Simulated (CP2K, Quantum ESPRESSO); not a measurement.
Equation of state of SiC under PBEsol

```xyz
2
Lattice="3.0816 0.0000 0.0000 1.5408 2.6687 0.0000 1.5408 0.8896 2.5161" Properties=species:S:1:pos:R:3 pbc="T T T"
Si    0.0000    0.0000    0.0000
C     4.6224    2.6687    1.8871
```

The cell was scaled at fixed shape and fractions and run with CP2K, POTENTIAL_UZH Si GTH-PBE-q4, C GTH-PBE-q4; TZVP-MOLOPT-PBE-GTH basis; PBEsol, k mesh 10 × 10 × 10 on the cell of 2 atoms, fermi-dirac occupations of 0.05 eV, no spin polarisation, no spin-orbit coupling. The potentials were made for PBE. Energies are those that the program minimises, any entropy of the smearing included.

```csv
V (Å³/atom),energy over the lowest row (meV/atom)
9.7252,35.24
9.9321,16.73
10.1391,?
10.3460,0.00
10.5529,0.55
10.7598,6.32
10.9667,16.84
```

Question: Fit the third-order Birch-Murnaghan form, give V0, B0 and B′, and predict the energy left open.

Answer: With y = (V0/V)^(2/3), E = E0 + (9 V0 B0/16) [(y - 1)³ B′ + (y - 1)² (6 - 4y)]. Least squares through the rows shown give V0 = 10.4279 Å³/atom, E0 = -0.44 meV, B0 = 215.8 GPa (1 eV/Å³ = 160.218 GPa) and B′ = 3.84, with a largest miss of 0.00 meV. At V = 10.1391 the form with these constants gives 5.20 meV; the run gave 5.20 meV an atom. Other set-ups at this level, from all their volumes (Å³/atom, GPa): Quantum ESPRESSO, GBRV 1.5 PBEsol: V0 10.340, B0 221.4; Quantum ESPRESSO, PseudoDojo 0.4.1 SR PBEsol standard: V0 10.342, B0 220.6. Measured volume: 10.36 Å³/atom at 298 K (pmc:9505936, doi:10.3390/ma15186229), so the fit lies +0.7 % from it. Measured modulus: 228 GPa at 300 K (arxiv:1808.08201), so the fit lies -5.4 % from it. The runs are for a static lattice.

The stiffness of SiC comes from its short, strong and partly polar sp³ bonds, which form a network that can take up uniform compression only by shortening every bond. The positive B′ reflects the anharmonicity of those bonds: overlap repulsion rises steeply on compression, while the restoring force weakens on expansion.

The CP2K fit gives a larger volume and a lower modulus than both Quantum ESPRESSO set-ups. These are largely one discrepancy, since with B′ = 3.84 the modulus would rise to about their level if the crystal were compressed to their volumes. The shift probably originates in the pseudopotentials or the basis rather than in PBEsol itself.

Zero-point and thermal motion normally expand and soften such a crystal, so including them should widen this fit's disagreement with experiment in both quantities, whereas the slightly small Quantum ESPRESSO volumes would move towards the measured one. The recovered energy is an interpolation, so it confirms a smooth curve and a suitable fitting form, not the accuracy of the equilibrium properties.

Wall-clock times with 2 atoms in the input: PBEsol equation of state in Quantum ESPRESSO (2 runs), 41 to 50 s each on one thread. They ran on AMD EPYC 7R13 (Zen 3) or Arm Neoverse V1. The times give a sense of scale. The hosts were shared, so the times are rough. The version of Quantum ESPRESSO was 7.5.
